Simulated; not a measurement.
CdAg: 30 steps of 2.0 fs from 1200 K

Theory: DFT, PBE, all-electron LAPW, scalar-relativistic.

Command: `dft run input.yaml --threads 2 --pin off --max-ram 4096MiB --backend cpu --events-out ev --progress --plain --runs-dir out` The run took 29 min on 2 threads of Intel(R) Xeon(R) Platinum 8259CL CPU @ 2.50GHz (Skylake/Cascade Lake), on a shared host.

```yaml
crystal:
  lattice:
    - [9.51908294, 0.0, 0.0]
    - [0.0, 1.47539516, 2.70021891]
    - [0.0, -1.47539516, 2.70021891]
  atoms:
    - { symbol: Cd, position: [0.25, 0.66055845, 0.66055845] }
    - { symbol: Cd, position: [0.75, 0.66055845, 0.66055845] }
    - { symbol: Ag, position: [0.0, 0.33944155, 0.33944155] }
    - { symbol: Ag, position: [0.5, 0.33944155, 0.33944155] }
kpoints:
  mp_grid: { grid: [2, 7, 7] }
scf:
  occupations: { method: fermi_dirac, width: 0.08 }
hamiltonian:
  xc: pbe
  pseudopotentials: { kind: all_electron, lapw: { basis_error: 0.001 } }
output:
  forces: true
  stress: true
md:
  timestep: 2.0
  n_steps: 30
  ensemble: nve
  temperature: 1200
  initial_velocities: maxwell_boltzmann
  seed: 327120
```

The cell is the one relaxed in the Materials Project (mp-1226728); entries there can be hypothetical.

Each frame lists Cartesian positions (Å) and forces (eV/Å). Free energies count from the first step, -593783.6589 eV.

Step 0 (t = 0.0 fs): E = 0.0 meV, T = 1200 K, conserved energy 0.0 meV

```
Cd    2.3798    0.0000    3.5673     0.000   0.000   0.019
Cd    7.1393    0.0000    3.5673     0.000   0.000   0.019
Ag    0.0000    0.0000    1.8331     0.000   0.000  -0.019
Ag    4.7595    0.0000    1.8331     0.000   0.000  -0.019
```

Step 1 (t = 2.0 fs): E = +0.7 meV, T = 1198 K, conserved energy 0.0 meV

```
Cd    2.3803    0.0062    3.5686     0.018  -0.004   0.018
Cd    7.1301   -0.0100    3.5637     0.073   0.012   0.024
Ag    0.0030   -0.0008    1.8318    -0.036  -0.001  -0.018
Ag    4.7657    0.0047    1.8368    -0.054  -0.006  -0.025
```

Step 2 (t = 4.0 fs): E = +2.8 meV, T = 1193 K, conserved energy 0.0 meV

```
Cd    2.3807    0.0124    3.5700     0.035  -0.009   0.018
Cd    7.1209   -0.0200    3.5601     0.147   0.023   0.030
Ag    0.0060   -0.0016    1.8305    -0.071  -0.001  -0.016
Ag    4.7718    0.0094    1.8405    -0.110  -0.013  -0.031
```

Step 3 (t = 6.0 fs): E = +6.2 meV, T = 1184 K, conserved energy 0.0 meV

```
Cd    2.3812    0.0186    3.5713     0.052  -0.014   0.017
Cd    7.1117   -0.0300    3.5566     0.221   0.035   0.036
Ag    0.0089   -0.0023    1.8292    -0.105  -0.001  -0.015
Ag    4.7778    0.0142    1.8441    -0.169  -0.020  -0.038
```

Step 4 (t = 8.0 fs): E = +10.9 meV, T = 1172 K, conserved energy 0.0 meV

```
Cd    2.3817    0.0249    3.5727     0.069  -0.018   0.016
Cd    7.1027   -0.0399    3.5530     0.297   0.047   0.041
Ag    0.0118   -0.0031    1.8278    -0.137  -0.001  -0.013
Ag    4.7838    0.0189    1.8477    -0.229  -0.028  -0.045
```

Step 5 (t = 10.0 fs): E = +17.0 meV, T = 1156 K, conserved energy 0.0 meV

```
Cd    2.3823    0.0311    3.5740     0.085  -0.023   0.015
Cd    7.0937   -0.0499    3.5495     0.374   0.059   0.047
Ag    0.0147   -0.0039    1.8265    -0.167   0.000  -0.011
Ag    4.7897    0.0236    1.8513    -0.292  -0.037  -0.052
```

Step 6 (t = 12.0 fs): E = +24.5 meV, T = 1137 K, conserved energy 0.0 meV

```
Cd    2.3829    0.0373    3.5754     0.101  -0.028   0.014
Cd    7.0849   -0.0598    3.5460     0.452   0.072   0.053
Ag    0.0175   -0.0047    1.8251    -0.197   0.001  -0.008
Ag    4.7955    0.0282    1.8549    -0.356  -0.046  -0.059
```

Step 7 (t = 14.0 fs): E = +33.0 meV, T = 1115 K, conserved energy 0.0 meV

```
Cd    2.3835    0.0434    3.5767     0.115  -0.032   0.013
Cd    7.0762   -0.0698    3.5425     0.531   0.085   0.059
Ag    0.0203   -0.0055    1.8238    -0.224   0.003  -0.006
Ag    4.8012    0.0329    1.8585    -0.422  -0.055  -0.066
```

Step 8 (t = 16.0 fs): E = +42.8 meV, T = 1090 K, conserved energy 0.0 meV

```
Cd    2.3841    0.0496    3.5781     0.129  -0.037   0.011
Cd    7.0677   -0.0796    3.5390     0.610   0.097   0.065
Ag    0.0229   -0.0063    1.8224    -0.250   0.005  -0.003
Ag    4.8067    0.0376    1.8621    -0.489  -0.065  -0.073
```

Step 9 (t = 18.0 fs): E = +53.7 meV, T = 1062 K, conserved energy 0.0 meV

```
Cd    2.3848    0.0558    3.5795     0.143  -0.042   0.010
Cd    7.0594   -0.0895    3.5355     0.689   0.111   0.071
Ag    0.0255   -0.0070    1.8211    -0.274   0.007   0.000
Ag    4.8121    0.0422    1.8656    -0.558  -0.076  -0.081
```

Step 10 (t = 20.0 fs): E = +65.5 meV, T = 1031 K, conserved energy 0.0 meV

```
Cd    2.3855    0.0619    3.5809     0.155  -0.047   0.008
Cd    7.0513   -0.0993    3.5321     0.769   0.124   0.077
Ag    0.0280   -0.0078    1.8197    -0.297   0.010   0.003
Ag    4.8173    0.0468    1.8691    -0.627  -0.086  -0.088
```

Step 11 (t = 22.0 fs): E = +78.3 meV, T = 999 K, conserved energy 0.0 meV

```
Cd    2.3863    0.0680    3.5822     0.166  -0.052   0.006
Cd    7.0436   -0.1091    3.5287     0.849   0.137   0.083
Ag    0.0303   -0.0086    1.8184    -0.318   0.012   0.006
Ag    4.8222    0.0513    1.8726    -0.697  -0.097  -0.095
```

Step 12 (t = 24.0 fs): E = +91.8 meV, T = 964 K, conserved energy 0.0 meV

```
Cd    2.3872    0.0742    3.5836     0.177  -0.057   0.005
Cd    7.0361   -0.1188    3.5253     0.928   0.150   0.088
Ag    0.0326   -0.0094    1.8170    -0.338   0.015   0.009
Ag    4.8269    0.0559    1.8760    -0.767  -0.108  -0.102
```

Step 13 (t = 26.0 fs): E = +106.1 meV, T = 927 K, conserved energy 0.0 meV

```
Cd    2.3881    0.0803    3.5850     0.186  -0.062   0.003
Cd    7.0289   -0.1285    3.5220     1.005   0.163   0.093
Ag    0.0347   -0.0101    1.8157    -0.356   0.018   0.013
Ag    4.8313    0.0604    1.8794    -0.836  -0.119  -0.109
```

Step 14 (t = 28.0 fs): E = +120.6 meV, T = 890 K, conserved energy +0.1 meV

```
Cd    2.3890    0.0863    3.5864     0.194  -0.067   0.001
Cd    7.0220   -0.1381    3.5186     1.082   0.176   0.098
Ag    0.0367   -0.0109    1.8144    -0.372   0.021   0.016
Ag    4.8354    0.0648    1.8827    -0.904  -0.130  -0.115
```

Step 15 (t = 30.0 fs): E = +135.4 meV, T = 852 K, conserved energy +0.1 meV

```
Cd    2.3901    0.0924    3.5878     0.201  -0.072  -0.001
Cd    7.0156   -0.1476    3.5154     1.157   0.188   0.103
Ag    0.0386   -0.0116    1.8130    -0.387   0.024   0.019
Ag    4.8392    0.0692    1.8861    -0.971  -0.141  -0.121
```

Step 16 (t = 32.0 fs): E = +150.3 meV, T = 813 K, conserved energy +0.1 meV

```
Cd    2.3912    0.0984    3.5891     0.207  -0.077  -0.003
Cd    7.0095   -0.1571    3.5121     1.229   0.200   0.107
Ag    0.0403   -0.0124    1.8117    -0.400   0.028   0.023
Ag    4.8426    0.0736    1.8893    -1.035  -0.151  -0.126
```

Step 17 (t = 34.0 fs): E = +165.0 meV, T = 776 K, conserved energy +0.1 meV

```
Cd    2.3924    0.1044    3.5905     0.211  -0.082  -0.005
Cd    7.0039   -0.1665    3.5089     1.297   0.211   0.110
Ag    0.0419   -0.0131    1.8104    -0.412   0.031   0.026
Ag    4.8457    0.0779    1.8926    -1.096  -0.160  -0.131
```

Step 18 (t = 36.0 fs): E = +179.3 meV, T = 739 K, conserved energy +0.1 meV

```
Cd    2.3936    0.1104    3.5919     0.214  -0.087  -0.008
Cd    6.9987   -0.1759    3.5057     1.362   0.222   0.113
Ag    0.0433   -0.0138    1.8091    -0.422   0.034   0.030
Ag    4.8484    0.0821    1.8957    -1.154  -0.169  -0.136
```

Step 19 (t = 38.0 fs): E = +193.1 meV, T = 703 K, conserved energy +0.1 meV

```
Cd    2.3949    0.1163    3.5933     0.216  -0.092  -0.010
Cd    6.9939   -0.1852    3.5026     1.423   0.231   0.115
Ag    0.0446   -0.0145    1.8078    -0.431   0.037   0.033
Ag    4.8506    0.0863    1.8989    -1.207  -0.177  -0.139
```

Step 20 (t = 40.0 fs): E = +206.0 meV, T = 670 K, conserved energy +0.1 meV

```
Cd    2.3963    0.1222    3.5947     0.216  -0.097  -0.012
Cd    6.9897   -0.1944    3.4995     1.478   0.240   0.117
Ag    0.0458   -0.0152    1.8065    -0.438   0.041   0.037
Ag    4.8525    0.0904    1.9020    -1.256  -0.184  -0.142
```

Step 21 (t = 42.0 fs): E = +218.0 meV, T = 639 K, conserved energy +0.1 meV

```
Cd    2.3978    0.1281    3.5960     0.215  -0.101  -0.014
Cd    6.9859   -0.2035    3.4964     1.528   0.248   0.117
Ag    0.0467   -0.0159    1.8052    -0.444   0.044   0.040
Ag    4.8538    0.0945    1.9050    -1.298  -0.190  -0.144
```

Step 22 (t = 44.0 fs): E = +228.7 meV, T = 611 K, conserved energy +0.2 meV

```
Cd    2.3994    0.1339    3.5974     0.212  -0.106  -0.016
Cd    6.9827   -0.2125    3.4934     1.571   0.254   0.117
Ag    0.0476   -0.0166    1.8039    -0.448   0.047   0.044
Ag    4.8548    0.0985    1.9080    -1.335  -0.195  -0.145
```

Step 23 (t = 46.0 fs): E = +238.2 meV, T = 587 K, conserved energy +0.2 meV

```
Cd    2.4010    0.1397    3.5988     0.208  -0.111  -0.017
Cd    6.9801   -0.2214    3.4904     1.607   0.260   0.116
Ag    0.0482   -0.0172    1.8027    -0.451   0.049   0.047
Ag    4.8552    0.1024    1.9109    -1.364  -0.198  -0.146
```

Step 24 (t = 48.0 fs): E = +246.0 meV, T = 567 K, conserved energy +0.2 meV

```
Cd    2.4027    0.1455    3.6001     0.202  -0.115  -0.019
Cd    6.9779   -0.2303    3.4875     1.636   0.264   0.114
Ag    0.0487   -0.0179    1.8015    -0.452   0.052   0.051
Ag    4.8552    0.1062    1.9138    -1.386  -0.200  -0.145
```

Step 25 (t = 50.0 fs): E = +252.3 meV, T = 551 K, conserved energy +0.2 meV

```
Cd    2.4044    0.1512    3.6015     0.195  -0.120  -0.021
Cd    6.9764   -0.2390    3.4846     1.657   0.266   0.111
Ag    0.0490   -0.0185    1.8003    -0.452   0.055   0.054
Ag    4.8546    0.1100    1.9166    -1.400  -0.201  -0.144
```

Step 26 (t = 52.0 fs): E = +256.8 meV, T = 539 K, conserved energy +0.2 meV

```
Cd    2.4062    0.1569    3.6028     0.186  -0.124  -0.022
Cd    6.9754   -0.2477    3.4817     1.670   0.268   0.108
Ag    0.0492   -0.0191    1.7991    -0.451   0.057   0.057
Ag    4.8536    0.1137    1.9194    -1.405  -0.200  -0.142
```

Step 27 (t = 54.0 fs): E = +259.5 meV, T = 532 K, conserved energy +0.2 meV

```
Cd    2.4081    0.1626    3.6041     0.175  -0.129  -0.024
Cd    6.9750   -0.2563    3.4789     1.675   0.268   0.104
Ag    0.0492   -0.0196    1.7979    -0.448   0.059   0.060
Ag    4.8520    0.1173    1.9221    -1.402  -0.198  -0.140
```

Step 28 (t = 56.0 fs): E = +260.5 meV, T = 530 K, conserved energy +0.2 meV

```
Cd    2.4101    0.1682    3.6055     0.163  -0.133  -0.025
Cd    6.9751   -0.2648    3.4761     1.671   0.267   0.099
Ag    0.0491   -0.0202    1.7968    -0.444   0.061   0.063
Ag    4.8500    0.1209    1.9248    -1.391  -0.195  -0.137
```

Step 29 (t = 58.0 fs): E = +259.7 meV, T = 532 K, conserved energy +0.2 meV

```
Cd    2.4121    0.1737    3.6068     0.149  -0.137  -0.026
Cd    6.9759   -0.2732    3.4734     1.659   0.265   0.094
Ag    0.0488   -0.0207    1.7956    -0.438   0.063   0.066
Ag    4.8474    0.1244    1.9274    -1.371  -0.191  -0.133
```

Step 30 (t = 60.0 fs): E = +257.3 meV, T = 538 K, conserved energy +0.2 meV

```
Cd    2.4141    0.1792    3.6081     0.134  -0.141  -0.027
Cd    6.9772   -0.2815    3.4707     1.639   0.261   0.088
Ag    0.0483   -0.0212    1.7945    -0.431   0.064   0.069
Ag    4.8444    0.1278    1.9299    -1.342  -0.185  -0.129
```

Question: What is the mean temperature over the last 16 frames?

Answer: 636 K; so short a run of so small a cell isn't equilibrated.
